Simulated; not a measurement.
## AlGaN$_{2}$: work and stress of cleavage

The calculation used an electronic-structure code, DFT r2SCAN, scalar-relativistic, plane waves, PAW. Cutoff 500 eV, Γ-centred 4×7×3 k-points, Gaussian smearing of 0.05 eV. No spin polarisation. Energies are free energies at this smearing, counted from the undisturbed cell; pressure is positive in compression.

Zero of the scan (relaxed at this level; it needn't be the usual structure):

```
Al Ga N
1.0
    -1.57168   -2.72223    5.09305
     1.57168   -2.72223    0.00000
     7.85841    2.72223    5.09305
Al Ga N
4 4 8
Cartesian
  4.1618 -0.7361 3.7124
  1.0184 -0.7361 3.7124
  4.1618 -0.7361 8.8054
  7.3052 -0.7361 8.8054
  1.0184 -2.5509 6.2487
  1.0184 -2.5509 1.1556
  4.1618 -2.5509 6.2487
  5.7335 0.1713 6.2487
  1.0184 -2.5509 4.2874
  7.3052 -2.5509 9.3804
  4.1618 -2.5509 4.2874
  5.7335 0.1713 4.2874
  2.5901 -3.4583 6.9122
  1.0184 -0.7361 1.8191
  4.1618 -0.7361 6.9122
  7.3052 -0.7361 6.9122
```

The cut lies on the cell's a–b face, a (1 0 1) plane (indices in the standard cell, whose axes needn't be the Cartesian ones shown) of area 18.15 Å², between layers 0.40 Å apart. Vector c is lengthened by d along the normal with the atoms' Cartesian places fixed: one unrelaxed cut a cell. The traction is positive where the two halves pull on each other.

```
d (Å) energy (J/m²) traction (GPa)
-0.30           1.41          -111.6
 0.00           0.00             0.0
 0.25           0.52            36.4
 0.50           1.62            48.8
 1.00           4.02            43.3
 1.50           5.80            27.6
 2.00           6.81            13.7
 3.00           7.45             2.3
 6.00           7.62             0.1
```

Task: What are the work of separation and the cleavage stress, and do they fit the universal binding curve?

Result: The energy levels off near W ≈ 7.62 J/m² (the traction is down to 0.1 GPa), the energy of the two unrelaxed faces, 3.81 J/m² each on average. The largest sampled traction is 48.8 GPa at d = 0.50 Å, and a parabola through it and its two neighbours peaks at σ_max ≈ 51.5 GPa, d ≈ 0.68 Å. The curve E = W[1 − (1 + d/ℓ)exp(−d/ℓ)] peaks in traction at d = ℓ with σ_max = W/(eℓ); with 1 J/m² per Å = 10 GPa this W and σ_max give ℓ = 0.54 Å. A parabola through that curve at the same three d peaks at 0.63 Å, against 0.68 Å here, a fair fit. The cut parts unlike faces (Al and Ga); in an ionic crystal that makes them polar, and the energy then depends on the thickness of the slab. The opened faces are metallic here, and spin polarisation, left out, could lower W. Real crystals break at far lower stress, because cracks concentrate it, and on the plane of lowest W, which needn't be this one.

The cut is rigid; relaxing the faces lowers these energies and usually the stresses.

The gap closes along the scan, which can put kinks into the curve.

Cost: 9 runs of about 18 core-minutes in all, on AMD EPYC 7R43 (Zen 3) (shared hosts).